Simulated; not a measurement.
**Na2MoO4: a single-point run**

The task is a single point on Na2MoO4 that gives the gradients at the nuclei.

Method: DFT, PBE, plane-wave PAW, default files, scalar-relativistic, frozen cores.

### 1 The system as given

It takes space group Fd-3m (No. 227, cubic). The conventional cell has a = 9.031 Å, b = 9.031 Å, c = 9.031 Å, α = 90.00°, β = 90.00°, γ = 90.00°. Na (site symmetry -3m) is surrounded by 6 O at 2.37 Å. Mo (site symmetry -43m) is surrounded by 4 O at 1.77 Å. Around O (site symmetry 3m) lie 1 Mo at 1.77 Å and 3 Na at 2.37 Å.

Structure file:

```cif
data_structure
_symmetry_space_group_name_H-M 'P 1'
_symmetry_Int_Tables_number 1
_cell_length_a 6.3861
_cell_length_b 6.3861
_cell_length_c 6.3861
_cell_angle_alpha 60.000
_cell_angle_beta 60.000
_cell_angle_gamma 60.000
_cell_volume 184.16
loop_
_atom_site_label
_atom_site_type_symbol
_atom_site_fract_x
_atom_site_fract_y
_atom_site_fract_z
_atom_site_occupancy
Na1 Na 0.12500 0.12500 0.12500 1
Na2 Na 0.62500 0.12500 0.12500 1
Na3 Na 0.12500 0.12500 0.62500 1
Na4 Na 0.12500 0.62500 0.12500 1
Mo1 Mo 0.50000 0.50000 0.50000 1
Mo2 Mo 0.75000 0.75000 0.75000 1
O1 O 0.86330 0.86330 0.86330 1
O2 O 0.83990 0.38670 0.38670 1
O3 O 0.38670 0.38670 0.83990 1
O4 O 0.38670 0.83990 0.38670 1
O5 O 0.86330 0.86330 0.41010 1
O6 O 0.86330 0.41010 0.86330 1
O7 O 0.38670 0.38670 0.38670 1
O8 O 0.41010 0.86330 0.86330 1
```

### 2 The run

input.yaml

```yaml
crystal:
  lattice:
    - [0.0, 4.5156359413, 4.5156359413]
    - [4.5156359413, 0.0, 4.5156359413]
    - [4.5156359413, 4.5156359413, 0.0]
  atoms:
    - { symbol: Na, position: [0.125, 0.125, 0.125] }
    - { symbol: Na, position: [0.625, 0.125, 0.125] }
    - { symbol: Na, position: [0.125, 0.125, 0.625] }
    - { symbol: Na, position: [0.125, 0.625, 0.125] }
    - { symbol: Mo, position: [0.5, 0.5, 0.5] }
    - { symbol: Mo, position: [0.75, 0.75, 0.75] }
    - { symbol: O, position: [0.86330151, 0.86330151, 0.86330151] }
    - { symbol: O, position: [0.83990453, 0.38669849, 0.38669849] }
    - { symbol: O, position: [0.38669849, 0.38669849, 0.83990453] }
    - { symbol: O, position: [0.38669849, 0.83990453, 0.38669849] }
    - { symbol: O, position: [0.86330151, 0.86330151, 0.41009547] }
    - { symbol: O, position: [0.86330151, 0.41009547, 0.86330151] }
    - { symbol: O, position: [0.38669849, 0.38669849, 0.38669849] }
    - { symbol: O, position: [0.41009547, 0.86330151, 0.86330151] }
kpoints:
  mp_grid: { grid: [4, 3, 5] }
scf:
  occupations: { method: fermi_dirac, width: 0.02 }
  max_iter: 75
hamiltonian:
  xc: pbe
  pseudopotentials: { kind: paw, frozen_core: stored }
output:
  forces: true
  stress: true
  populations: true
  efg: { quadrupole_moments_barn: { Na: 0.104, Mo: -0.022, O: -0.02558 } }
```

The run is started by

```bash
dft run input.yaml --threads 1 --pin off --max-ram 3072MiB --backend cpu --events-out ev --progress --plain --runs-dir out
```

Log:

```text
Warning: crystal.symmetry: narrowed to the stabiliser of the k-point mesh — unitary ops 48 → 2; excluded 46 operations that carry a point of the 4×3×5 mesh (shift [0, 0, 0]) off the mesh (the run samples exactly the mesh kpoints.mp_grid names, as under crystal.symmetry.detect: false, and its converged state has the mesh's symmetry, not the crystal's; ε∞, the Born charges and the force constants of a linear response (`dielectric:` by the response, `phonons.method: dfpt`) are averaged over those of the crystal's operations that the state keeps within a tolerance, where `mesh_tensors`, `unaveraged_element` or `gamma_mean_max_change_ev_ang2` stands beside them; a row that `dielectric.field_direction` solves alone is averaged likewise, with nothing beside; a Γ-centred mesh of equal divisions is mapped onto itself by every operation and keeps the whole group, as does a half-shifted one under kpoints.further_shifts: images)
Warning: RAYON_NUM_THREADS=1 ignored (pool sized by the plan → 1); use --threads N
Mo: output.efg is read without spin–orbit coupling, which moves field gradients at and beside such atoms by some per cent and up to a factor of two; PAW files take it under magnetization.noncollinear and magnetization.spin_orbit
Engine: dft, x86_64-unknown-linux-gnu
Pseudopotentials: kind: paw
Pseudopotential: Na, paw, valence charge 9, recommended cutoff 420 eV (normal), Na.paw
Pseudopotential: Mo, paw, valence charge 14, recommended cutoff 420 eV (normal), Mo.paw
Pseudopotential: O, paw, valence charge 6, recommended cutoff 420 eV (normal), O.paw
Functional definition: PBE
  parameter kappa = 0.804
  parameter beta = 0.06672455060314922
  exchange = pbe_x(kappa = kappa, mu = beta*pi^2/3)
  correlation = pbe_c(beta = beta)
Crystal: 14 atoms, lattice volume = 184.156 Å³
Basis set: ecut = 420 eV, 3647 PW (Γ), exchange–correlation on 90×90×90 points (8 copies of the dense FFT grid, shifted against one another)
Bands: 70, of which v1, the nominal top of the filled ones, is band 56 counted from 1 (55 counted from 0)
Symmetry: 2 space group operations
k-points: 31 of 60
Non-local potential: Na, projectors of the file, l = 0: 3, l = 1: 2, l = 2: 1
Non-local potential: Mo, projectors of the file, l = 0: 3, l = 1: 2, l = 2: 2, l = 3: 1
Non-local potential: O, projectors of the file, l = 0: 2, l = 1: 2, l = 2: 1
PAW form: soft (Blöchl's): semilocal exchange-correlation on the pseudo side does not see the compensation charge
PAW one-centre angular grid: Na, 110 points (default); XC on 64 Gauss nodes
PAW one-centre angular grid: Mo, 590 points (default); XC on 64 Gauss nodes
PAW one-centre angular grid: O, 110 points (default); XC on 64 Gauss nodes
Initial density: superposition of atomic densities (neutral atoms: chi_scale 0, normalization atom), corrected by the library's trained network
Initial wavefunctions: pseudopotential atomic-orbital guess
Functional: x = pbe(κ = 0.804, μ = 0.2195149727645171), c = pbe(β = 0.06672455060314922)
SCF iter   1: F=—  HF=-20406.456054 eV  |F-HF|=—  |Δ(HF+E_count)|=         —  Δρ=2.03e-3  dr2=1.42e-2  ethr=1.77e-3  ⟨swp⟩=6.0  Hψ=7836  notcnv=0  defer=46
preconditioner: auto → Resta (q_TF=auto, 2.511 Å⁻¹)  ε∞=3.6  [insulator: Δε(μ)=4.455 eV  Ē_g=15.972 eV  σ=0.020 eV  W_gap=1.00  n_scr=58 (ndim 8)  ℏωp=25.7 eV  f_vac=0.044  D(μ)=0.00/eV (n_scr^D=0)  ε∞_Penn≈3.6]
SCF iter   2: F=—  HF=-20406.455951 eV  |F-HF|=—  |Δ(HF+E_count)|=   1.03e-4  Δρ=1.53e-3  dr2=3.77e-3  ethr=1.27e-5  ⟨swp⟩=2.0  Hψ=3177  notcnv=0  defer=302
SCF iter   3: F=—  HF=-20406.455655 eV  |F-HF|=—  |Δ(HF+E_count)|=   2.97e-4  Δρ=5.40e-4  dr2=6.11e-4  ethr=3.36e-6  ⟨swp⟩=2.0  Hψ=2948  notcnv=0  defer=302
SCF iter   4: F=—  HF=-20406.455955 eV  |F-HF|=—  |Δ(HF+E_count)|=   3.00e-4  Δρ=1.93e-4  dr2=7.59e-5  ethr=5.45e-7  ⟨swp⟩=2.0  Hψ=2266  notcnv=0  defer=302
SCF iter   5: F=—  HF=-20406.456202 eV  |F-HF|=—  |Δ(HF+E_count)|=   2.47e-4  Δρ=3.77e-5  dr2=2.47e-6  ethr=6.78e-8  ⟨swp⟩=2.0  Hψ=2612  notcnv=0  defer=302
SCF iter   6: F=-20406.456207 eV  HF=-20406.456207 eV  |F-HF|=1.54e-7  |Δ(HF+E_count)|=   4.90e-6  Δρ=9.21e-6  dr2=9.81e-8  ethr=8.93e-11  ⟨swp⟩=8.9  Hψ=10906  notcnv=0
SCF 1 converged in 6 iterations: F = -20406.456207 eV  dr2 = 9.81e-8
SCF converged after 6 iterations
Free energy (F): -20406.456207 eV
Harris-Foulkes:  -20406.456207 eV  (|F-HF|=1.54e-7)
Internal energy: -20406.456207 eV  (E = F + TS)
E sigma→0 (E₀):  -20406.456207 eV
Fermi energy:    6.694284 eV
--- Per-component energies (eV) ---
  E_band       = -1362.740266
  E_kinetic    = 2764.909108
  E_local      = -10342.948637  (includes V_loc(G=0)·N_el)
  E_nonlocal   = 1126.904123
  E_hartree    = 3614.324523
  E_xc         = -1113.570304
  E_vxc        = -1411.218228  (∫ρ·V_xc dr)
  E_paw        = -8717.054550  (= ΣΔE_a)
  E_vpaw       = -729.061586  (= ΣTr[D̂ρ^β])
  E_aug_tail   = 0.020160  (compensation charges beyond the density's cutoff)
  E_ewald      = -7739.040630
  E_smearing   = -0.000000  (= −TS)
  E_closure    = 0.000000  (closes the sum)
  Σ components = -20406.456207   (vs F -20406.456207, Δ=0.00e0)
--- Forces (eV/Å), atoms counted from 1 ---
  atom   1  Na     0.00000000     0.00000000     0.00000000
  atom   2  Na     0.00000000     0.00000000     0.00000000
  atom   3  Na     0.00000000     0.00000000     0.00000000
  atom   4  Na     0.00000000     0.00000000     0.00000000
  atom   5  Mo    -0.00000055    -0.00000215    -0.00000460
  atom   6  Mo     0.00000055     0.00000215     0.00000460
  atom   7  O      0.18627939     0.18626572     0.18629755
  atom   8  O     -0.18627531     0.18626118     0.18629455
  atom   9  O      0.18630670     0.18627229    -0.18626615
  atom  10  O      0.18627710    -0.18629663     0.18627378
  atom  11  O     -0.18630670    -0.18627229     0.18626615
  atom  12  O     -0.18627710     0.18629663    -0.18627378
  atom  13  O     -0.18627939    -0.18626572    -0.18629755
  atom  14  O      0.18627531    -0.18626118    -0.18629455
  max |Σ_I F_I| component: 2.78e-17 eV/Å
--- Stress (GPa, compression-positive) ---
        4.732457      -0.000101       0.000302
       -0.000101       4.732142       0.000001
        0.000302       0.000001       4.732271
  P = ⅓ Tr σ = 4.7323 GPa (47.323 kbar)
--- PAW observables at the nuclei: V_zz in 10²¹ V/m², potentials from the cell's mean, atoms counted from 1 ---
  atom   1  Na V_zz =    +0.964493   η = 0.0001   by run symmetry: allowed   C_q = +2.4254 MHz
            electrostatic potential = -979.406770 V   contact ρ = none
  atom   2  Na V_zz =    +0.964562   η = 0.0000   by run symmetry: allowed   C_q = +2.4256 MHz
            electrostatic potential = -979.406748 V   contact ρ = none
  atom   3  Na V_zz =    +0.964554   η = 0.0001   by run symmetry: allowed   C_q = +2.4256 MHz
            electrostatic potential = -979.406724 V   contact ρ = none
  atom   4  Na V_zz =    +0.964524   η = 0.0001   by run symmetry: allowed   C_q = +2.4255 MHz
            electrostatic potential = -979.406764 V   contact ρ = none
  atom   5  Mo V_zz =    -0.000513   η = 0.4425   by run symmetry: allowed   C_q = +0.0003 MHz
            electrostatic potential = -6345.205099 V   contact ρ = none
  atom   6  Mo V_zz =    -0.000513   η = 0.4425   by run symmetry: allowed   C_q = +0.0003 MHz
            electrostatic potential = -6345.205099 V   contact ρ = none
  atom   7  O  V_zz =    +2.424879   η = 0.0003   by run symmetry: allowed   C_q = -1.4998 MHz
            electrostatic potential = -621.117042 V   contact ρ = none
  atom   8  O  V_zz =    +2.423907   η = 0.0004   by run symmetry: allowed   C_q = -1.4992 MHz
            electrostatic potential = -621.117340 V   contact ρ = none
  atom   9  O  V_zz =    +2.424077   η = 0.0005   by run symmetry: allowed   C_q = -1.4993 MHz
            electrostatic potential = -621.117683 V   contact ρ = none
  atom  10  O  V_zz =    +2.424569   η = 0.0003   by run symmetry: allowed   C_q = -1.4996 MHz
            electrostatic potential = -621.117254 V   contact ρ = none
  atom  11  O  V_zz =    +2.424077   η = 0.0005   by run symmetry: allowed   C_q = -1.4993 MHz
            electrostatic potential = -621.117683 V   contact ρ = none
  atom  12  O  V_zz =    +2.424569   η = 0.0003   by run symmetry: allowed   C_q = -1.4996 MHz
            electrostatic potential = -621.117254 V   contact ρ = none
  atom  13  O  V_zz =    +2.424879   η = 0.0003   by run symmetry: allowed   C_q = -1.4998 MHz
            electrostatic potential = -621.117042 V   contact ρ = none
  atom  14  O  V_zz =    +2.423907   η = 0.0004   by run symmetry: allowed   C_q = -1.4992 MHz
            electrostatic potential = -621.117340 V   contact ρ = none
--- Band table (eV; the first three rows and the last of 31) ---
  k-point 0: bands = ["-55.8151", "-55.8137", "-43.8838", "-43.8724", "-43.8724", "-43.8724", "-30.1368", "-30.1368", "-30.1368", "-30.1285", "-30.1285", "-30.1285", "-16.0005", "-15.8918", "-15.8918", "-15.8918", "-15.8025", "-15.8025", "-15.7849", "-15.7849", "-15.7849", "-15.7499", "-15.7499", "-15.7499", "-11.6960", "-11.1242", "-10.9732", "-10.9731", "-10.9731", "-10.9116", "-10.9116", "-10.9116", "0.8811", "0.8811", "1.0391", "1.0391", "1.0391", "1.5621", "1.5621", "1.5622", "1.9972", "2.1988", "2.1988", "2.4012", "2.7058", "2.7058", "2.7058", "4.0253", "4.0254", "4.0254", "4.4074", "4.4074", "4.4074", "4.4510", "4.4510", "4.4511", "8.9548", "8.9548", "9.2289", "9.2289", "10.0265", "10.5641", "10.5641", "10.5641", "11.6945", "11.6945", "11.6945", "14.4462", "14.6599", "14.8774"]
  k-point 1: bands = ["-55.8150", "-55.8138", "-43.8830", "-43.8732", "-43.8724", "-43.8724", "-30.1373", "-30.1373", "-30.1370", "-30.1283", "-30.1280", "-30.1280", "-15.9892", "-15.8900", "-15.8847", "-15.8847", "-15.8020", "-15.8020", "-15.8003", "-15.7860", "-15.7860", "-15.7563", "-15.7563", "-15.7498", "-11.6355", "-11.1645", "-11.0162", "-10.9705", "-10.9704", "-10.9149", "-10.9148", "-10.8908", "0.9284", "0.9284", "0.9472", "1.0367", "1.0368", "1.3675", "1.5556", "1.5556", "2.1051", "2.1051", "2.2015", "2.5112", "2.8273", "2.8273", "2.9049", "4.0049", "4.0049", "4.0532", "4.2081", "4.3315", "4.3315", "4.4196", "4.4287", "4.4287", "8.9806", "8.9806", "9.2466", "9.2466", "10.2654", "10.5782", "10.5782", "10.5967", "11.2924", "11.6579", "11.6580", "14.0456", "14.5792", "15.1187"]
  k-point 2: bands = ["-55.8148", "-55.8140", "-43.8813", "-43.8749", "-43.8724", "-43.8724", "-30.1380", "-30.1380", "-30.1372", "-30.1281", "-30.1274", "-30.1273", "-15.9678", "-15.8811", "-15.8712", "-15.8712", "-15.8344", "-15.7998", "-15.7998", "-15.7909", "-15.7909", "-15.7671", "-15.7670", "-15.7498", "-11.4957", "-11.2599", "-11.0888", "-10.9653", "-10.9653", "-10.9209", "-10.9209", "-10.8661", "0.7511", "0.9761", "0.9761", "1.0797", "1.0797", "1.2788", "1.5718", "1.5718", "1.9088", "1.9088", "2.4625", "2.6310", "3.0905", "3.0905", "3.2994", "3.7773", "3.8522", "3.8523", "4.1129", "4.2724", "4.2724", "4.3539", "4.3823", "4.3823", "9.0258", "9.0258", "9.2715", "9.2715", "10.1583", "10.6018", "10.6018", "10.7153", "11.5676", "11.5985", "11.5985", "13.0679", "14.5420", "15.6893"]
  k-point 30: bands = ["-55.8145", "-55.8144", "-43.8784", "-43.8778", "-43.8724", "-43.8724", "-30.1394", "-30.1393", "-30.1330", "-30.1323", "-30.1261", "-30.1259", "-15.9274", "-15.9196", "-15.8486", "-15.8482", "-15.8317", "-15.8264", "-15.8049", "-15.8018", "-15.7782", "-15.7766", "-15.7663", "-15.7638", "-11.3580", "-11.3370", "-11.0655", "-11.0497", "-10.9471", "-10.9387", "-10.8975", "-10.8935", "0.6871", "0.7245", "1.1191", "1.1676", "1.4290", "1.4730", "1.4918", "1.5235", "1.5508", "1.5807", "2.7592", "2.7710", "3.2464", "3.2752", "3.5043", "3.5240", "3.9715", "3.9863", "4.0582", "4.0642", "4.1867", "4.1925", "4.2880", "4.3077", "9.0452", "9.0658", "9.2380", "9.2617", "10.2308", "10.3026", "10.7456", "10.7898", "11.2759", "11.3551", "12.8938", "13.1648", "13.7583", "13.9678"]
--- Löwdin populations: 14 sites ---
  site symbol       q [e]
     0     Na      8.2509
     1     Na      8.2508
     2     Na      8.2508
     3     Na      8.2509
     4     Mo     12.3960
     5     Mo     12.3960
     6      O      6.7127
     7      O      6.7127
     8      O      6.7127
     9      O      6.7127
    10      O      6.7127
    11      O      6.7127
    12      O      6.7127
    13      O      6.7127
  spilling = 0.004491 (of n_electrons = 112.000000)
```

It took 8.5 s on 1 thread of AMD EPYC 9R45 (Zen 5), shared host; peak memory 0.66 GiB.

### 3 Can this be trusted?

The program finished normally, with warnings (gradients without spin orbit, symmetry narrowed by mesh). Its log warns: «crystal.symmetry: narrowed to the stabiliser of the k-point mesh — unitary ops 48 → 2; excluded 46 operations that carry a point of the 4×3×5 mesh (shift [0, 0 ...»

Look at the input: kpoints.mp_grid.grid is [4, 3, 5]. What could go wrong: uneven k-mesh. It still converged here, which does not make the setting sound.

Run again and compare: set kpoints.mp_grid.grid to [4, 4, 4].

### 4 Second run, to compare

Besides the cure, the input differs in scf.max_iter, output requests.

input.yaml: that of step 2 with these lines changed.

```diff
@@ -21,6 +21,5 @@
 kpoints:
-  mp_grid: { grid: [4, 3, 5] }
+  mp_grid: { grid: [4, 4, 4] }
 scf:
   occupations: { method: fermi_dirac, width: 0.02 }
-  max_iter: 75
 hamiltonian:
@@ -33 +32,5 @@
   efg: { quadrupole_moments_barn: { Na: 0.104, Mo: -0.022, O: -0.02558 } }
+  write_density: true
+  write_potential: true
+  elf: true
+  volumetric_format: npy
```

The run is started by

```bash
dft run input.yaml --threads 1 --pin off --max-ram 3072MiB --backend cpu --events-out ev --progress --plain --runs-dir out
```

Excerpt of the output:

```text
[...]
Basis set: ecut = 420 eV, 3647 PW (Γ), exchange–correlation on 90×90×90 points (8 copies of the dense FFT grid, shifted against one another)
[...]
k-points: 8 of 64
[...]
SCF iter   1: F=—  HF=-20406.456225 eV  |F-HF|=—  |Δ(HF+E_count)|=         —  Δρ=2.03e-3  dr2=1.42e-2  ethr=1.77e-3  ⟨swp⟩=6.0  Hψ=2043  notcnv=0  defer=13
preconditioner: auto → Resta (q_TF=auto, 2.511 Å⁻¹)  ε∞=3.6  [insulator: Δε(μ)=4.452 eV  Ē_g=15.974 eV  σ=0.020 eV  W_gap=1.00  n_scr=58 (ndim 8)  ℏωp=25.7 eV  f_vac=0.044  D(μ)=0.00/eV (n_scr^D=0)  ε∞_Penn≈3.6]
SCF iter   2: F=—  HF=-20406.456131 eV  |F-HF|=—  |Δ(HF+E_count)|=   9.36e-5  Δρ=1.53e-3  dr2=3.76e-3  ethr=1.27e-5  ⟨swp⟩=2.0  Hψ=835  notcnv=0  defer=72
[...]
SCF iter   5: F=—  HF=-20406.456377 eV  |F-HF|=—  |Δ(HF+E_count)|=   2.27e-4  Δρ=3.78e-5  dr2=2.49e-6  ethr=6.76e-8  ⟨swp⟩=2.0  Hψ=680  notcnv=0  defer=72
SCF iter   6: F=-20406.456382 eV  HF=-20406.456382 eV  |F-HF|=1.59e-7  |Δ(HF+E_count)|=   4.92e-6  Δρ=8.98e-6  dr2=9.10e-8  ethr=8.93e-11  ⟨swp⟩=12.5  Hψ=3973  notcnv=0
[...]
SCF converged after 6 iterations
Free energy (F): -20406.456382 eV
[...]
E sigma→0 (E₀):  -20406.456382 eV
Fermi energy:    6.693900 eV
[...]
  P = ⅓ Tr σ = 4.7323 GPa (47.323 kbar)
[...]
```

It took 2.9 s on 1 thread of AMD EPYC 9R45 (Zen 5), shared host; peak memory 0.54 GiB.

Site by site (atoms counted from 1):

| site | atoms | first shell | V_zz (10²¹ V/m²) | η | C_Q (MHz) |
| --- | --- | --- | --- | --- | --- |
| Na | 1, 2, 3, 4 | 6 O at 2.37 Å | 0.96 | 0.00 | 2.43 (²³Na) |
| Mo | 5, 6 | 4 O at 1.77 Å | 0.00 | – | 0 (⁹⁵Mo) |
| O | 7, 8, 9, 10, … | 1 Mo at 1.77 Å; also 3 Na at 2.37 Å | 2.42 | 0.00 | -1.50 (¹⁷O) |

Conventions: |V_zz| ≥ |V_yy| ≥ |V_xx|, η = (V_xx − V_yy)/V_zz, C_Q = eQV_zz/h. Quadrupole moments are those of Pyykkö's year-2017 table.

| run | ending | energy change | pressure (GPa) | gap (eV) | force (eV/Å) | cycles | time |
| --- | --- | --- | --- | --- | --- | --- | --- |
| first try | converged | 0.0 meV/atom | 4.7 | 4.49 | 0.32 | 6 | 8.5 s |
| second try | converged | 0 | 4.7 | 4.48 | 0.32 | 6 | 2.9 s |

### 5 What came out

| quantity | value |
| --- | --- |
| first try | converged, 6 SCF cycles |
| setting under test | mp_grid.grid [4, 3, 5] |
| second try | converged, 6 SCF cycles |
| energy (zero set by the potentials) | -20406.4564 eV |
| pressure | 4.73 GPa |
| gap on the mesh | 4.48 eV |
| largest force | 0.323 eV/Å |
| largest V_zz in size | 2.42 × 10²¹ V/m² at O |

**Reading.** Both runs end at the same energy: the doubtful setting did not spoil the result here. The largest force in the second run is 0.323 eV/Å, so the atoms are not at their relaxed places.

These are semilocal Kohn-Sham gaps, which aren't the measured quantity. Such gaps usually fall short of the measured ones.
